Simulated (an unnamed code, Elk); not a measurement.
# Core levels of ThSb

```xyz
2
Lattice="0.0000 3.1590 3.1590 3.1590 0.0000 3.1590 3.1590 3.1590 0.0000" Properties=species:S:1:pos:R:3 pbc="T T T"
Th    0.0000    0.0000    0.0000
Sb    3.1590    3.1590    3.1590
```

Atoms are numbered in the order listed.

The conventional cell has a = 6.318 Å, b = 6.318 Å, c = 6.318 Å, α = 90.00°, β = 90.00°, γ = 90.00°. Th (atom 1) has 6 Sb at 3.16 Å as nearest neighbours. Around Sb (atom 2) lie 6 Th at 3.16 Å.

The cell is COD entry 9008745, as deposited and not checked against the literature; nothing was relaxed.

All numbers below come from Elk 11.2.3 with local patches, DFT, PBE, all-electron APW+lo, Dirac cores, scalar-relativistic bands.

The runs use a Γ-centred 9×9×9 k mesh, Fermi–Dirac smearing of 0.0816 eV, R·Kmax = 8 on the mean sphere radius, lmax = 10, no spin polarisation; local orbitals for empty d or f shells were added to the species files; the unnamed code's LAPW agrees with Elk's plain run of this crystal in finding no gap (where the two part, Elk's levels and gaps are left out).

Levels are Kohn–Sham eigenvalues in eV below the Fermi level. Cores are solved by the Dirac equation on point nuclei, without Breit or QED terms; the bands are scalar-relativistic. These are initial-state values: measured binding energies are usually larger (except deep s levels of the heaviest atoms), while splittings and shifts carry over better.

Th1 (sphere radius 2.95 bohr, 87.35 e inside): 1s 109812.8, 2s 20335.6, 2p1/2 19589.9, 2p3/2 16154.9, 3s 5091.1, 3p1/2 4753.6, 3p3/2 3966.7, 3d3/2 3429.9, 3d5/2 3268.6, 4s 1275.46, 4p1/2 1124.62, 4p3/2 921.84, 4d3/2 680.92, 4d5/2 643.44, 4f5/2 327.46, 4f7/2 317.91, 5s 276.14, 5p1/2 218.81, 5p3/2 172.38
Sb2 (sphere radius 2.56 bohr, 49.15 e inside): 1s 30280.2, 2s 4602.1, 2p1/2 4305.0, 2p3/2 4053.2, 3s 898.28, 3p1/2 776.86, 3p3/2 730.39, 3d3/2 516.09, 3d5/2 506.44, 4s 143.74, 4p1/2 102.70, 4p3/2 94.12

**Question.** What are the spin–orbit splittings of the core shells of Th1?

**Answer.** 2p 3435.0 eV, 3p 786.9 eV, 3d 161.3 eV, 4p 202.8 eV, 4d 37.5 eV, 4f 9.5 eV, 5p 46.4 eV.

Wall times with 2 atoms in the input: unnamed code, 26 s on one thread (processor not recorded). Some hosts were shared with other jobs. The unnamed code was a development build.
